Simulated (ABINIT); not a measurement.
The system is AgI.

```
CELL_PARAMETERS angstrom
0.00000 3.08450 3.08450
3.08450 0.00000 3.08450
3.08450 3.08450 0.00000
ATOMIC_POSITIONS crystal
I 0.50000 0.50000 0.50000
Ag 0.00000 0.00000 0.00000
```

Measurements of this composition are mostly on another form, of space group No. 229.

| Quantity | Value |
| --- | --- |
| Program | ABINIT 10.8.3 (patched build) |
| Task | single point |
| Functional | PBE |
| Potentials or basis | JTH PAW PBE v2.0 |
| Cutoff | 463 eV |
| k mesh | 8 × 8 × 8 |
| Occupations | fermi-dirac, width 0.05 eV |
| Spin | no spin polarisation |

On this cell: pressure -0.1 GPa; largest force zero by symmetry; band gap on the k mesh 0.72 eV, indirect (least direct gap 2.26 eV).

The same run follows on a disturbed copy (atoms moved at random, drawn with an rms of 0.05 Å):

```
I Ag
1.0
     0.00000    3.08450    3.08450
     3.08450    0.00000    3.08450
     3.08450    3.08450    0.00000
I Ag
1 1
Direct
  0.49025 0.50137 0.50431
  0.01585 0.99614 0.99429
```

Task: What changes?

Result: The energy moves by +1.2 meV/atom; pressure 0.0 GPa; largest force 0.052 eV/Å; band gap on the k mesh 0.72 eV, indirect (least direct gap 2.24 eV).

Forces in eV/Å, atoms in the order of the input:
```
I   -0.026  0.027  0.036
Ag   0.026 -0.027 -0.036
```

Caveats: spin-orbit coupling is left out, which moves the levels of the heavy elements.

A k mesh can miss the band edges.

Run times: of two timed runs behind this (PBE single point; inputs of 2 atoms), the shorter needed 20 s of wall time and the longer 2.1 min, on one thread of Arm Neoverse V1. Launch command: `abinit run.abi > log 2>&1`. The hosts were shared with other jobs, which can slow a run.
